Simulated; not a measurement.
Runs of the program on CuF2. Symmetry: P4/mmm, No. 123, tetragonal system. Conventional cell: a = 3.747 Å, b = 3.747 Å, c = 3.607 Å, α = 90.00°, β = 90.00°, γ = 90.00°. Cu (site symmetry 4/mmm) is surrounded by 4 F at 1.87 Å. F (site symmetry mmm) has 2 Cu at 1.87 Å as nearest neighbours. The cell comes from a database or a generator and needn't be the stable form of this composition.

```tsv
task	level	k mesh	cutoff (eV)	points for each segment of the path	atoms under strain	gap on the mesh (eV)	pressure (GPa)
phonons	PBEsol	6 × 6 × 6	420	-	-	none	-
band structure	r2SCAN	7 × 7 × 7	500	14	-	none	-3.3
band structure	LDA	7 × 7 × 7	420	14	-	none	-6.9
elastic constants	PBEsol	6 × 6 × 6	420	-	relaxed	none	(a)
```

Alike in all rows: potentials or basis built-in PAW; no spin polarisation; cell as given; smearing fermi-dirac 0.05 eV.

**Question.** Fill in the values left out.

**Answer.** (a) -3.0.

Caveats: an odd number of electrons without spin polarisation forces a metal; a magnetic or distorted state may lie lower; the run has no spin polarisation; semilocal functionals often make such compounds metallic where correlation or magnetic order opens a gap, which also shifts bond lengths; the PAW data sets come from PBE, with cores solved anew for the run's functional, which leaves a small shift of forces and pressure; some modes are imaginary (some runs); the cell is more than 3 GPa from zero pressure, which shifts response properties (some runs).

A gap of «none» marks a metal or a gap under the smearing width.

Wall time of the runs: LDA band structure (3 atoms), 3.7 s; r2SCAN band structure (3 atoms), 6.7 s; PBEsol phonon run, 16 s; PBEsol elastic-constant run (3 atoms), 16 s. They ran on 2 threads of AMD EPYC 7R43 (Zen 3). Launch command: `dft run input.yaml --threads 2 --pin off --max-ram 5632MiB --backend cpu --events-out ev --progress --plain --runs-dir out`. The times give a sense of scale, and aren't a controlled comparison. The hosts were shared with other jobs. The program was a development build.
